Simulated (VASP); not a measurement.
# LaSb in VASP: how settings move the r2SCAN single point

The r2SCAN single point of LaSb (rocksalt) is repeated with altered inputs. Which of them can be trusted?

The runs shown are made with VASP 6.6.1. PAW datasets, plane waves. Computed at 0 K without zero-point motion; spin polarisation is off.

## Step 1: The system as given

The cell comes from an earlier relaxation with r2SCAN in another program.

Space group Fm-3m (No. 225), cubic; a = 6.563 Å in the conventional setting, 35.33 Å³ an atom. Around La lie 6 Sb at 3.28 Å; around Sb lie 6 La at 3.28 Å.

Structure file:

```cif
data_structure
_symmetry_space_group_name_H-M 'P 1'
_symmetry_Int_Tables_number 1
_cell_length_a 4.6406
_cell_length_b 4.6406
_cell_length_c 4.6406
_cell_angle_alpha 60.000
_cell_angle_beta 60.000
_cell_angle_gamma 60.000
_cell_volume 70.66
loop_
_atom_site_label
_atom_site_type_symbol
_atom_site_fract_x
_atom_site_fract_y
_atom_site_fract_z
_atom_site_occupancy
La1 La 0.00000 0.00000 0.00000 1
Sb1 Sb 0.50000 0.50000 0.50000 1
```

## Step 2: The reference run

Input file INCAR:

```
ENCUT = 520.000000
SIGMA = 0.020000
EDIFF = 1.00e-07
ALGO = Normal
METAGGA = R2SCAN
PREC = Accurate
IBRION = -1
ISIF = 2
ISMEAR = -1
NBANDS = 15
NELM = 120
NSW = 0
LASPH = .TRUE.
LCHARG = .FALSE.
LWAVE = .FALSE.
LREAL = .FALSE.
```

Input file KPOINTS:

```
KPOINTS created by Atomic Simulation Environment
0
Gamma
6 6 6
0 0 0
```

Input file POSCAR:

```
La Sb
 1.0000000000000000
     0.0000000000000000    3.2813904468896595    3.2813904468896595
     3.2813904468896595    0.0000000000000000    3.2813904468896595
     3.2813904468896595    3.2813904468896595    0.0000000000000000
 La  Sb
   1   1
Cartesian
  0.0000000000000000  0.0000000000000000 -0.0000000000000000
  3.2813904468896595  3.2813904468896595  3.2813904468896595
```

A file KPOINTS_OPT adds named points for the levels; it doesn't enter the self-consistent loop.

Potentials: the recommended PBE PAW datasets, 16 valence electrons.

The run is started by

```bash
mpirun -np 1 vasp_std
```

## Step 3: Altered input 1

Input file INCAR:

```
ENCUT = 520.000000
EDIFF = 1.00e-07
ALGO = Normal
METAGGA = R2SCAN
PREC = Accurate
IBRION = -1
ISIF = 2
NBANDS = 15
NSW = 0
LASPH = .TRUE.
LCHARG = .FALSE.
LWAVE = .FALSE.
LREAL = .FALSE.
ISMEAR = 0
SIGMA = 0.01
NELM = 95
```

KPOINTS is that of step 2.

POSCAR is that of step 2.

## Step 4: Altered input 2

Edit INCAR of step 2 so:

```diff
@@ -10,3 +10,2 @@
 NBANDS = 15
-NELM = 120
 NSW = 0
@@ -16 +15,3 @@
 LREAL = .FALSE.
+NELECT = 16.1
+NELM = 79
```

KPOINTS is that of step 2.

POSCAR is that of step 2.

What does the calculation give? Wanted: for each run, changed; ending; energy change; pressure; electronic steps; usable.

**Answer**, as computed:

| run | changed | ending | energy change (meV/atom) | pressure (GPa) | gap on the mesh (eV; negative: overlap) | electronic steps | time | usable |
| --- | --- | --- | --- | --- | --- | --- | --- | --- |
| ref. | – | converged | 0 | -0.1 | -0.17 | 16 | 97 s | yes |
| 1 | ISMEAR = 0, SIGMA = 0.01, NELM = 95 | converged | 0.0 | -0.1 | -0.17 | 16 | 96 s | yes |
| 2 | NELECT = 16.1, NELM = 79 | converged | – | 1.8 | – | 17 | 87 s | no |

Of 2 altered inputs, 1 ended normally on a faulty or unsound input, 1 gave usable results.

**Sources of the measured values.**

Shubnikov–de Haas oscillations in single crystals grown from tin flux give the extremal areas of the Fermi surface. For the field along [001], the two lowest frequencies are 210.4 and 430.8 T at 1.8 K [1]. A second study, at 2.5 K, finds 212 T for the electron pocket at X and 430 T for the smaller hole pocket at Γ, the latter from a fit to the angle dependence [2]. The two sets agree to within 1%. A similar fit gives the larger hole pocket a minimum of 890 T, for the field along [011] [2]. Spin–orbit coupling splits the Sb 5p states at Γ by several tenths of an eV, so a calculation must include it before its hole pockets are compared with these frequencies.

Soft-x-ray photoemission at 40 K, on a Bridgman crystal cleaved along (100), places the bottom of the La 5d conduction band at X 0.25–0.3 eV below the Fermi level, and the nearly flat top Sb 5p band there at about 0.5 eV [3]. The source concludes that these bands do not cross. In normal-emission spectra presumed to be of LaSb, a valence band disperses from about 0.5 eV near Γ to about 2.5 eV midway between Γ and X, and returns towards 2 eV near X [3]. Raman spectra at 5 K show a broad peak near 18 meV, assigned to phonons because CeSb shows it too [4]. Since first-order Raman scattering is forbidden in ideal rock salt, this peak is better compared with a phonon density of states than with a zone-centre mode.

Sources

[1] "Presence of Exotic Electronic Surface States in LaBi and LaSb" (2016, arXiv:1607.04178)
[2] "Separation of Electron and Hole Dynamics in the Semimetal LaSb" (2017, arXiv:1708.05416)
[3] "Three-dimensional band structure of LaSb and CeSb:Absence of band inversion" (2017, arXiv:1707.05100)
[4] "Multipole polaron in the devil's staircase of CeSb" (2021, arXiv:2105.11772)

Run times: 3 timed runs behind this (inputs of 2 atoms) needed 87 to 97 s of wall time each, on one MPI rank of Intel Xeon Platinum 8488C. Of these: r2SCAN single point, 97 s. The hosts were shared with other jobs.
